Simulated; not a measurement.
# CoPdO2 (R-3m): settings compared

Aim: see how the results for CoPdO2 move with the level of theory and the settings. Levels: PBEsol, PBEsol+U. Tasks: band structure, projected density of states.

Program: an electronic-structure code. These are calculated values, not measurements. Logs are shortened: lines on timing, memory, paths and dates and some standing lists are left out, and cuts for length are marked.

### 1 The structure

Symmetry: R-3m, No. 166, trigonal system. The conventional cell has a = 2.863 Å, b = 2.863 Å, c = 17.873 Å, α = 90.00°, β = 90.00°, γ = 120.00°. Pd (site symmetry -3m) is surrounded by 2 O at 2.01 Å. Co (site symmetry -3m) has 6 O at 1.92 Å as nearest neighbours. O (site symmetry 3m) has 3 Co at 1.92 Å and 1 Pd at 2.01 Å as nearest neighbours.

The cell is a database's computed one.

### 2 Band structure, PBEsol, collinear spin, ferromagnetic start

File input.yaml:

```yaml
crystal:
  lattice:
    - [1.4316899074, 0.8265865534, 5.9577715763]
    - [-1.4316899074, 0.8265865534, 5.9577715763]
    - [0.0, -1.6531731068, 5.9577715763]
  atoms:
    - { symbol: Pd, position: [0.0, 0.0, 0.0] }
    - { symbol: Co, position: [0.5, 0.5, 0.5], spin: 2.0 }
    - { symbol: O, position: [0.112476, 0.112476, 0.112476] }
    - { symbol: O, position: [0.887524, 0.887524, 0.887524] }
hamiltonian:
  xc: pbesol
  pseudopotentials: { kind: paw }
magnetization:
  spin_polarized: true
kpoints:
  mp_grid: { grid: [11, 11, 11] }
  band_path:
    path:
      - [[0.0, 0.0, 0.0], [0.5, 0.0, 0.0], [0.5, 0.1794993571, -0.1794993571]]
      - [[0.8205006429, 0.5, 0.1794993571], [0.5, 0.5, 0.5], [0.0, 0.0, 0.0], [0.3397496785, 0.0, -0.3397496785]]
      - [[0.6602503215, 0.3397496785, 0.0], [0.5, 0.5, 0.0], [0.6602503215, 0.6602503215, 0.1794993571], [0.5, 0.5, 0.5]]
      - [[0.5, 0.0, 0.0], [0.8205006429, 0.3397496785, 0.3397496785]]
    npoints: 14
scf:
  occupations: { method: fermi_dirac, width: 0.05 }
  n_extra_bands: 10
output:
  forces: true
  stress: true
  eigenvalues: true
  fatbands: true
```

Potentials or basis: built-in PAW.

Launch:

```bash
> dft run input.yaml --threads 2 --pin off --max-ram 5632MiB --backend cpu --events-out ev --progress --plain --runs-dir out
```

Log:

```text
Warning: RAYON_NUM_THREADS=2 ignored (pool sized by the plan → 2); use --threads N
basis.fft_grid_basis auto: the FFT boxes are laid along the combinations [[1, 0, -1], [0, 1, -1], [0, 0, 1]] of the cell's own vectors, 2.863, 2.863 and 6.183 Å long. The dense box has 20×20×45 points. Along the cell's own vectors, as sized, it would have 45×45×45, 5.06 times as many. Of the 12 symmetry operations that the crystal satisfies within crystal.symmetry.tolerance (time reversal apart; of a slab, those that keep its plane) the dense box along the cell's own vectors carries 12, and the one as laid loses 8 of those. basis.fft_grid_basis: typed keeps the cell's own vectors: state it where this run's energies or levels are differenced outside the engine with another run's, or held beside a run that keeps those vectors.
scf.n_extra_bands = 10 over 24 filled bands (N_el = 47.0): the run solves 34 bands
Engine: dft, x86_64-unknown-linux-gnu
Pseudopotentials: kind: paw
Pseudopotential: Pd, paw, valence charge 18, recommended cutoff 420 eV (normal), Pd.paw
Pseudopotential: Co, paw, valence charge 17, recommended cutoff 420 eV (normal), Co.paw
Pseudopotential: O, paw, valence charge 6, recommended cutoff 420 eV (normal), O.paw
Functional definition: PBEsol
  exchange = pbesol_x
  correlation = pbesol_c
Crystal: 4 atoms, lattice volume = 42.303 Å³
Basis set: ecut = 420 eV, 829 PW (Γ), FFT grids on a1−a3, a2−a3, a3, exchange–correlation on 40×40×90 points (8 copies of the dense FFT grid, shifted against one another)
Bands: 34, of which v1, the nominal top of the filled ones, is band 24 counted from 1 (23 counted from 0)
Symmetry: 12 space group operations
Space group: R-3m (ITA 166), of the structure as read, at distance tolerance 3.5e-5 Å
Magnetic group: BNS 166.97 (UNI 1327), of the structure as read, at distance tolerance 3.5e-5 Å
k-points: 146 of 1331
Non-local potential: Pd, projectors of the file, l = 0: 2, l = 1: 2, l = 2: 2, l = 3: 1
Non-local potential: Co, projectors of the file, l = 0: 3, l = 1: 2, l = 2: 3, l = 3: 1
Non-local potential: O, projectors of the file, l = 0: 2, l = 1: 2, l = 2: 1
PAW form: soft (Blöchl's): semilocal exchange-correlation on the pseudo side does not see the compensation charge
PAW frozen core: Pd, regenerated for the run's functional, and the local potential with it (the file was generated under x = pbe(κ = 0.804, μ = 0.2195149727645171), c = pbe(β = 0.06672455060314922))
PAW frozen core: Co, regenerated for the run's functional, and the local potential with it (the file was generated under x = pbe(κ = 0.804, μ = 0.2195149727645171), c = pbe(β = 0.06672455060314922))
PAW frozen core: O, regenerated for the run's functional, and the local potential with it (the file was generated under x = pbe(κ = 0.804, μ = 0.2195149727645171), c = pbe(β = 0.06672455060314922))
PAW one-centre angular grid: Pd, 590 points (default); XC on 64 Gauss nodes
PAW one-centre angular grid: Co, 590 points (default); XC on 64 Gauss nodes
PAW one-centre angular grid: O, 110 points (default); XC on 64 Gauss nodes
Initial density: superposition of atomic densities (chi_scale 0.1, normalization cell, long waves kept (reshape's long-wave potential 0.33 eV rms))
Starting moments: Σ|m| = 2 μB on 1 of 4 sites
Initial wavefunctions: pseudopotential atomic-orbital guess
Functional: x = pbesol(κ = 0.804, μ = 0.12345679012345678), c = pbesol(β = 0.046)
SCF iter   1: F=—  HF=-13118.653406 eV  |F-HF|=—  |Δ(HF+E_count)|=         —  Δρ=1.88e-1 (↑8.66e-2 ↓1.88e-1)  dr2=1.61e1  dr2_m=5.00e0  M=0.240 μB ∫|m|=0.445 μB  β_m=0.30  ethr=3.10e-3  ⟨swp⟩=5.3  Hψ=39067  notcnv=0  defer=11
Mixer restart at iter 1: flushing history
preconditioner: auto → Kerker (q_TF=auto, 2.777 Å⁻¹)  [metal: Δε(μ)=0.014 eV  Ē_g=14.524 eV  σ=0.050 eV  W_gap=0.07  n_scr=16 (ndim 8)  ℏωp=31.8 eV  f_vac=0.000  D(μ)=2.50/eV (n_scr^D=30)]
spin=Collinear: Kerker preconditioning applied to the charge; magnetization (m = ρ↑ − ρ↓) channel mixes plain (no charge-response kernel on spin).
SCF iter   2: F=—  HF=-13119.855255 eV  |F-HF|=—  |Δ(HF+E_count)|=    1.20e0  Δρ=1.15e-1 (↑1.03e-1 ↓1.15e-1)  dr2=2.10e0  dr2_m=3.90e0  M=0.006 μB ∫|m|=0.176 μB  β_m=0.53  ethr=3.10e-3  ⟨swp⟩=2.4  Hψ=21501  notcnv=0  defer=840
preconditioner: auto → none  [insulator: Δε(μ)=0.210 eV  Ē_g=14.735 eV  σ=0.050 eV  W_gap=0.78  n_scr=16 (ndim 8)  ℏωp=31.8 eV  f_vac=0.000  D(μ)=0.27/eV (n_scr^D=2)  ε∞_Penn≈5.7]
SCF iter   3: F=—  HF=-13121.574619 eV  |F-HF|=—  |Δ(HF+E_count)|=    1.72e0  Δρ=1.73e-1 (↑1.73e-1 ↓9.04e-2)  dr2=4.97e1  dr2_m=1.06e0  M=0.946 μB ∫|m|=1.282 μB  β_m=0.27  ethr=3.10e-3  ⟨swp⟩=2.4  Hψ=19649  notcnv=0  defer=978  recentre
SCF iter   4: F=—  HF=-13120.036412 eV  |F-HF|=—  |Δ(HF+E_count)|=    1.54e0  Δρ=6.00e-2 (↑6.00e-2 ↓3.70e-2)  dr2=1.33e0  dr2_m=6.49e-1  M=0.034 μB ∫|m|=0.124 μB  β_m=0.30  ethr=3.10e-3  ⟨swp⟩=3.5  Hψ=21984  notcnv=0  defer=926
SCF iter   5: F=—  HF=-13119.772944 eV  |F-HF|=—  |Δ(HF+E_count)|=   2.63e-1  Δρ=3.82e-2 (↑3.82e-2 ↓8.68e-3)  dr2=5.91e-1  dr2_m=1.51e-1  M=0.005 μB ∫|m|=0.065 μB  β_m=0.29  ethr=2.84e-3  ⟨swp⟩=2.0  Hψ=13895  notcnv=0  defer=1310
SCF iter   6: F=—  HF=-13119.768607 eV  |F-HF|=—  |Δ(HF+E_count)|=   4.34e-3  Δρ=2.32e-2 (↑2.32e-2 ↓6.08e-3)  dr2=2.92e-1  dr2_m=6.63e-2  M=0.002 μB ∫|m|=0.049 μB  β_m=0.64  ethr=1.26e-3  ⟨swp⟩=2.0  Hψ=11581  notcnv=0  defer=1310
SCF iter   7: F=—  HF=-13119.794459 eV  |F-HF|=—  |Δ(HF+E_count)|=   2.59e-2  Δρ=7.92e-3 (↑7.92e-3 ↓7.69e-3)  dr2=9.05e-2  dr2_m=3.97e-4  M=-0.000 μB ∫|m|=0.010 μB  β_m=0.60  ethr=6.21e-4  ⟨swp⟩=2.0  Hψ=12734  notcnv=0  defer=1301
SCF iter   8: F=—  HF=-13119.797361 eV  |F-HF|=—  |Δ(HF+E_count)|=   2.90e-3  Δρ=2.92e-3 (↑2.92e-3 ↓1.18e-3)  dr2=9.08e-3  dr2_m=5.32e-4  M=-0.000 μB ∫|m|=0.008 μB  β_m=0.59  ethr=1.93e-4  ⟨swp⟩=2.0  Hψ=13483  notcnv=0  defer=1284
SCF iter   9: F=—  HF=-13119.797311 eV  |F-HF|=—  |Δ(HF+E_count)|=   5.02e-5  Δρ=1.09e-3 (↑9.91e-4 ↓1.09e-3)  dr2=2.93e-4  dr2_m=3.57e-4  M=-0.000 μB ∫|m|=0.004 μB  β_m=0.63  ethr=1.93e-5  ⟨swp⟩=1.6  Hψ=11345  notcnv=0  defer=1269
SCF iter  10: F=—  HF=-13119.797295 eV  |F-HF|=—  |Δ(HF+E_count)|=   1.60e-5  Δρ=8.43e-4 (↑8.43e-4 ↓4.10e-4)  dr2=3.42e-4  dr2_m=1.30e-4  M=-0.000 μB ∫|m|=0.003 μB  β_m=0.82  ethr=6.23e-7  ⟨swp⟩=2.5  Hψ=12708  notcnv=0  defer=1269
SCF iter  11: F=—  HF=-13119.797260 eV  |F-HF|=—  |Δ(HF+E_count)|=   3.48e-5  Δρ=7.79e-5 (↑6.47e-5 ↓7.79e-5)  dr2=1.09e-5  dr2_m=8.66e-8  M=-0.000 μB ∫|m|=0.000 μB  β_m=0.74  ethr=6.23e-7  ⟨swp⟩=1.0  Hψ=9928  notcnv=0  defer=1269
SCF iter  12: F=—  HF=-13119.797522 eV  |F-HF|=—  |Δ(HF+E_count)|=   2.61e-4  Δρ=3.56e-5 (↑3.56e-5 ↓3.49e-5)  dr2=4.32e-6  dr2_m=2.71e-9  M=0.000 μB ∫|m|=0.000 μB  β_m=0.60  ethr=2.31e-8  ⟨swp⟩=2.0  Hψ=13356  notcnv=0  defer=1269
SCF iter  13: F=—  HF=-13119.797521 eV  |F-HF|=—  |Δ(HF+E_count)|=   4.38e-7  Δρ=1.69e-5 (↑1.69e-5 ↓1.45e-5)  dr2=4.54e-7  dr2_m=2.86e-9  M=0.000 μB ∫|m|=0.000 μB  β_m=0.48  ethr=9.19e-9  ⟨swp⟩=1.0  Hψ=9928  notcnv=0  defer=1269
SCF iter  14: F=—  HF=-13119.797521 eV  |F-HF|=—  |Δ(HF+E_count)|=   5.23e-8  Δρ=8.35e-6 (↑8.35e-6 ↓6.72e-6)  dr2=1.04e-7  dr2_m=1.18e-9  M=0.000 μB ∫|m|=0.000 μB  β_m=0.61  ethr=9.65e-10  ⟨swp⟩=1.0  Hψ=9932  notcnv=0  defer=1269
SCF iter  15: F=—  HF=-13119.797521 eV  |F-HF|=—  |Δ(HF+E_count)|=   8.32e-9  Δρ=2.50e-6 (↑2.50e-6 ↓2.10e-6)  dr2=5.77e-9  dr2_m=7.99e-11  M=0.000 μB ∫|m|=0.000 μB  β_m=0.58  ethr=2.21e-10  ⟨swp⟩=2.0  Hψ=10686  notcnv=0  defer=1269
SCF iter  16: F=-13119.797521 eV  HF=-13119.797521 eV  |F-HF|=4.15e-10  |Δ(HF+E_count)|=  7.40e-10  Δρ=5.62e-7 (↑5.54e-7 ↓5.62e-7)  dr2=4.28e-10  dr2_m=1.44e-11  M=0.000 μB ∫|m|=0.000 μB  ethr=1.23e-11  ⟨swp⟩=7.8  Hψ=39666  notcnv=0
SCF 1 converged in 16 iterations: F = -13119.797521 eV  dr2 = 4.28e-10
WARN: the starting moments were not kept: the SCF closed with an absolute magnetisation of 2.6e-6 μB, where they sum to 2 μB in size (1 site). That is at most 0.1 of that sum. Measured as dr2_m measures the in/out step, that magnetisation stands 2.3e-12 eV from none, at or under the dr2_threshold of 1.0e-7 eV: it is no larger than a step whose dr2_m would equal this threshold. The system may hold no moment; this SCF shows only that its start led to no more than that. To try another start: raise the starting moments (crystal.atoms[].spin, magnetization.per_species, magnetization.initial_magnetization, or on a non-collinear deck that types none of these the spinor_matrix: blocks that start its atoms; where the total moment is fixed, keep their sum and leave initial_magnetization as it is; typed ones take the place of any that the run laid by itself, positive ones on a crystal's lanthanoids without a Hubbard term where scf.initial_density.shell_occupations: [] is typed) or, if the notice of its spin-set hold's release reads "site moments contracting" or "site moments show no strong build", lengthen the hold (scf.mixing.spin_hold: { on: { confirm: 4 } }). Each may lead to a state that holds a moment. A second SCF, from the converged charge density, with the starting moments and any scf.initial_density.shell_occupations laid on it anew, would have followed, and was not run: the deck does not ask for one (magnetization.retry_lost_moments is false, the default). To let it run, set magnetization.retry_lost_moments: true and run the deck again, where that key's refused combinations let it; where memory then withholds it, that run's warning says so.
NSCF: frozen V_eff on 130 k-points
SCF converged after 16 iterations
Magnetization: 0.0000 μB (23.5000 up, 23.5000 down)
Absolute magnetization: 0.0000 μB (∫|ρ↑−ρ↓|, with the PAW one-centre terms)
Spin contamination: 0.0000 ħ² per cell (⟨S²⟩ above its minimum at these occupations)
Per-site moments (μB) at R_I (Å): [(3.4394806699652916e-8, 0.8292565658221992), (-3.959536531812343e-7, 0.7903550643110046), (2.7214767719180945e-7, 0.7903550643110046), (2.721476772999141e-7, 0.7903550643110047)]
Free energy (F): -13119.797521 eV
Harris-Foulkes:  -13119.797521 eV  (|F-HF|=4.15e-10)
Internal energy: -13119.794792 eV  (E = F + TS)
E sigma→0 (E₀):  -13119.796156 eV
Entropy (-TS):   -0.002729 eV (-0.682 meV/atom)
Fermi energy:    13.987014 eV
--- Per-component energies (eV) ---
  E_band       = -519.848187
  E_kinetic    = 1308.730161
  E_local      = -6089.431640  (includes V_loc(G=0)·N_el)
  E_nonlocal   = 772.366200
  E_hartree    = 2483.792386
  E_xc         = -467.830088
  E_vxc        = -598.402038  (∫ρ·V_xc dr)
  E_paw        = -5468.357313  (= ΣΔE_a)
  E_vpaw       = -880.701963  (= ΣTr[D̂ρ^β])
  E_aug_tail   = 0.004938  (compensation charges beyond the density's cutoff)
  E_ewald      = -5659.630956
  E_core_change = 0.561519  (= ΣΔE_core)
  E_smearing   = -0.002729  (= −TS)
  E_closure    = 0.000000  (closes the sum)
  Σ components = -13119.797521   (vs F -13119.797521, Δ=0.00e0)
--- Forces (eV/Å), atoms counted from 1 ---
  atom   1  Pd    -0.00000000     0.00000000    -0.00000000
  atom   2  Co     0.00000000    -0.00000000     0.00000000
  atom   3  O      0.00000000     0.00000000     0.23800098
  atom   4  O      0.00000000    -0.00000000    -0.23800098
  max |Σ_I F_I| component: 8.33e-17 eV/Å
--- Stress (GPa, compression-positive) ---
       -9.933326       0.000000       0.000000
        0.000000      -9.933326      -0.000000
        0.000000      -0.000000     -11.936470
  P = ⅓ Tr σ = -10.6010 GPa (-106.010 kbar)
--- Band table (eV; the first three rows and the last of 292) ---
  k-point 0 ↑: bands = ["-81.0254", "-70.2257", "-44.4480", "-44.4480", "-44.3877", "-36.3551", "-35.6701", "-35.6701", "-6.6808", "-4.8026", "5.6350", "8.0813", "8.0813", "9.1397", "10.2227", "11.3136", "11.3136", "11.6483", "11.6483", "12.4791", "12.4791", "12.7046", "12.7046", "13.1877", "16.1160", "16.1160", "16.8838", "20.3101", "23.1367", "26.0642", "31.1238", "31.4839", "31.4839", "32.9066"]
  k-point 1 ↑: bands = ["-81.0249", "-70.2241", "-44.4534", "-44.4493", "-44.3869", "-36.3531", "-35.6862", "-35.6741", "-6.5871", "-4.7967", "5.7393", "7.8538", "8.1292", "9.2903", "10.4242", "10.8443", "11.0292", "11.5813", "11.8057", "12.3691", "12.4849", "12.7929", "12.9207", "13.2193", "15.9101", "16.0435", "17.0290", "20.7203", "23.3568", "26.4238", "30.5291", "30.7905", "31.7513", "32.5582"]
  k-point 2 ↑: bands = ["-81.0236", "-70.2197", "-44.4676", "-44.4527", "-44.3847", "-36.3479", "-35.7292", "-35.6848", "-6.3240", "-4.7846", "6.0228", "7.4351", "8.2587", "9.2900", "10.2100", "10.5270", "10.7357", "11.4937", "12.0659", "12.2049", "12.4732", "12.9124", "13.2912", "13.3245", "15.5076", "15.8733", "17.3174", "21.7018", "23.9555", "27.3468", "28.9280", "29.3499", "31.7113", "32.3720"]
  k-point 145 ↓: bands = ["-81.0249", "-70.2241", "-44.4534", "-44.4493", "-44.3868", "-36.3531", "-35.6862", "-35.6741", "-6.4311", "-5.0424", "6.9170", "7.6399", "8.2338", "8.8347", "9.5103", "10.2397", "10.5403", "11.5696", "11.7991", "12.5697", "12.6359", "13.2371", "13.4253", "13.7202", "15.5880", "15.7672", "18.1507", "19.6026", "23.5319", "26.2056", "30.2394", "32.0515", "32.2384", "32.4308"]
```

Wall time 23 s (2 threads of Intel Xeon Platinum 8375C at 2.90GHz (Ice Lake), shared host); peak memory 0.62 GiB.

What came out:

```yaml
Free_energy: -13119.7975 eV
Pressure: -10.6 GPa
Largest_force: 0.238 eV/Å
Band_gap_on_the_k_mesh: none (metal or under the smearing width)
Net_moment: 0.00 μB per cell
Absolute_moment: 0.00 μB per cell
```

Forces in eV/Å, atoms in the order of the input:
```
Pd   0.000  0.000  0.000
Co   0.000  0.000  0.000
O    0.000  0.000  0.238
O    0.000  0.000 -0.238
```

Levels at the corners of the path, in eV from the Fermi level:
Spin up:
```tsv
point	band 19	band 20	band 21	band 22	band 23	band 24	band 25	band 26	band 27	band 28
Γ	-2.34	-1.51	-1.51	-1.28	-1.28	-0.80	2.13	2.13	2.90	6.32
L	-1.36	-1.17	-0.81	-0.56	-0.21	0.88	1.35	1.70	3.52	8.15
B1	-2.18	-1.77	-1.06	-0.96	-0.51	0.56	1.36	1.76	7.07	8.04
B	-2.18	-1.77	-1.06	-0.96	-0.51	0.56	1.36	1.76	7.07	8.04
Z	-2.33	-1.39	-1.39	-0.62	-0.62	-0.34	1.83	1.83	4.13	5.16
Γ	-2.34	-1.51	-1.51	-1.28	-1.28	-0.80	2.13	2.13	2.90	6.32
X	-2.20	-1.78	-1.07	-0.96	-0.49	0.55	1.38	1.73	7.36	7.78
Q	-2.20	-1.78	-1.07	-0.96	-0.49	0.55	1.38	1.73	7.36	7.78
F	-1.63	-1.35	-0.80	-0.63	-0.21	0.23	2.01	2.11	3.54	8.89
P1	-1.50	-1.33	-0.81	-0.63	-0.22	0.33	1.93	1.97	3.49	8.72
Z	-2.33	-1.39	-1.39	-0.62	-0.62	-0.34	1.83	1.83	4.13	5.16
L	-1.36	-1.17	-0.81	-0.56	-0.21	0.88	1.35	1.70	3.52	8.15
P	-1.50	-1.33	-0.81	-0.63	-0.22	0.33	1.93	1.97	3.49	8.72
```
Spin down:
| point | band 21 | band 22 | band 23 | band 24 | band 25 | band 26 |
| --- | --- | --- | --- | --- | --- | --- |
| Γ | -1.51 | -1.28 | -1.28 | -0.80 | 2.13 | 2.13 |
| L | -0.81 | -0.56 | -0.21 | 0.88 | 1.35 | 1.70 |
| B1 | -1.06 | -0.96 | -0.51 | 0.56 | 1.36 | 1.76 |
| B | -1.06 | -0.96 | -0.51 | 0.56 | 1.36 | 1.76 |
| Z | -1.39 | -0.62 | -0.62 | -0.34 | 1.83 | 1.83 |
| Γ | -1.51 | -1.28 | -1.28 | -0.80 | 2.13 | 2.13 |
| X | -1.07 | -0.96 | -0.49 | 0.55 | 1.38 | 1.73 |
| Q | -1.07 | -0.96 | -0.49 | 0.55 | 1.38 | 1.73 |
| F | -0.80 | -0.63 | -0.21 | 0.23 | 2.01 | 2.11 |
| P1 | -0.81 | -0.63 | -0.22 | 0.33 | 1.93 | 1.97 |
| Z | -1.39 | -0.62 | -0.62 | -0.34 | 1.83 | 1.83 |
| L | -0.81 | -0.56 | -0.21 | 0.88 | 1.35 | 1.70 |
| P | -0.81 | -0.63 | -0.22 | 0.33 | 1.93 | 1.97 |

Caveat: the starting moments collapsed, and a magnetic state may lie lower; the pressure holds a Pulay correction of +0.7 GPa for the finite cutoff; semilocal functionals often make such compounds metallic where correlation or magnetic order opens a gap, which also shifts bond lengths; the PAW data sets come from PBE, with cores solved anew for the run's functional, which leaves a small shift of forces and pressure; the starting moments weren't kept. With open d or f shells a metallic result of PBEsol can be an artefact of self-interaction; +U or a hybrid may open a gap.

(Part 1 of 3 ends here.)
